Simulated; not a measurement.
**Run, YbGe2Rh2**

input.yaml

```yaml
crystal:
  lattice:
    - [0.0, 4.121559, 0.0]
    - [4.121559, 0.0, 0.0]
    - [2.06078, 2.06078, -5.106289]
  atoms:
    - { symbol: Ge, position: [0.375, 0.375, 0.25] }
    - { symbol: Ge, position: [0.625, 0.625, 0.75] }
    - { symbol: Yb, position: [0.0, 0.0, 0.0] }
    - { symbol: Rh, position: [0.75, 0.25, 0.5] }
    - { symbol: Rh, position: [0.25, 0.75, 0.5] }
kpoints:
  mp_grid: { grid: [6, 6, 6], shift: [0, 0, 0] }
  band_path:
    path:
      - [0.0, 0.0, 0.0]
      - [0.5, 0.5, 0.5]
      - [0.5, 0.5, 0.25]
      - [0.0, 0.5, 0.0]
      - [0.0, 0.0, 0.0]
      - [0.0, 0.0, -0.5]
      - [0.0, 0.4185629, -0.29071855]
      - [0.0, 0.5814371, 0.29071855]
      - [0.0, 0.0, 0.0]
      - [0.5, 0.5, 0.5]
      - [0.4185629, 0.5814371, 0.5]
    npoints: 6
magnetization:
  spin_polarized: false
scf:
  occupations: { method: fermi_dirac }
  lower_state_search: "off"
  max_iter: 200
hamiltonian:
  pseudopotentials: { kind: paw }
  xc: pbe
basis:
  ecutwfc: 420
  fft_grid_basis: typed
output:
  forces: true
  stress: true
  eigenvalues: true
  bader: true
  populations: true
  elf: true
  write_potential: true
  volumetric_format: npy
  dos:
    e_range: [-12, 8]
    de: 0.05
    projected: { site_lists: { Ge: [Ge], Rh: [Rh], Yb: [Yb] } }
checkpoint:
  read: saved_state
```

The saved state is an earlier solution for the same cell, perhaps on another mesh. 

Excerpt of what it printed:

```
SCF iter   1: F=—  Δρ=2.30e-3  dr2=4.69e-3
SCF iter   2: F=—  Δρ=1.10e-3  dr2=1.23e-3
SCF iter   3: F=—  Δρ=2.02e-4  dr2=5.83e-5
SCF iter   4: F=—  Δρ=1.02e-4  dr2=4.52e-6
SCF iter   5: F=—  Δρ=3.97e-5  dr2=8.82e-7
SCF iter   6: F=—  Δρ=1.38e-5  dr2=2.47e-7
SCF iter   7: F=-35194.8496 eV  Δρ=7.41e-6  dr2=7.87e-8
Free energy (F): -35194.8496 eV
Harris-Foulkes:  -35194.8496 eV  (|F-HF|=6.28e-8)
Internal energy: -35194.7019 eV  (E = F + TS)
E sigma→0 (E₀):  -35194.7757 eV
Entropy (-TS):   -0.1477 eV (-29.537 meV/atom)
Fermi energy:    16.5126 eV
--- Per-component energies (eV) ---
  E_band       = -306.6561
  E_kinetic    = 1737.3212
  E_local      = -13266.5042  (includes V_loc(G=0)·N_el)
  E_nonlocal   = 2091.2449
  E_hartree    = 5538.5374
  E_xc         = -764.3611
  E_vxc        = -898.0017  (∫ρ·V_xc dr)
  E_paw        = -18565.5903  (= ΣΔE_a)
  E_vpaw       = -1047.7822  (= ΣTr[D̂ρ^β])
  E_aug_tail   = 0.0024  (compensation charges beyond the density's cutoff)
  E_ewald      = -11965.3521
  E_smearing   = -0.1477  (= −TS)
--- Stress (GPa, compression-positive) ---
        5.0567       0.0000       0.0000
        0.0000       5.0567       0.0000
        0.0000       0.0000       5.6806
  P = ⅓ Tr σ = 5.2647 GPa (52.647 kbar)
--- Löwdin populations: 5 sites ---
  site symbol       q [e]
     0     Ge     14.0630
     1     Ge     14.0630
     2     Yb     24.0379
     3     Rh     16.7905
     4     Rh     16.7905
  spilling = 0.0030 (of n_electrons = 86.0000)
--- Bader charges: 5 sites ---
  site symbol  charge [e]  shift [e]
     0     Ge     -0.0646     0.0004
     1     Ge     -0.0646     0.0004
     2     Yb      1.4370     0.0000
     3     Rh     -0.6539     0.0004
     4     Rh     -0.6539     0.0004
```

Origin: a database entry at a rescaled volume. Caveats: no spin polarisation, so a magnetic state may lie lower; f levels without a U or exact exchange are poorly placed.

The run behind this (5 atoms in its input) needed 63 s of wall time on one thread (processor not recorded). The program was a development build.
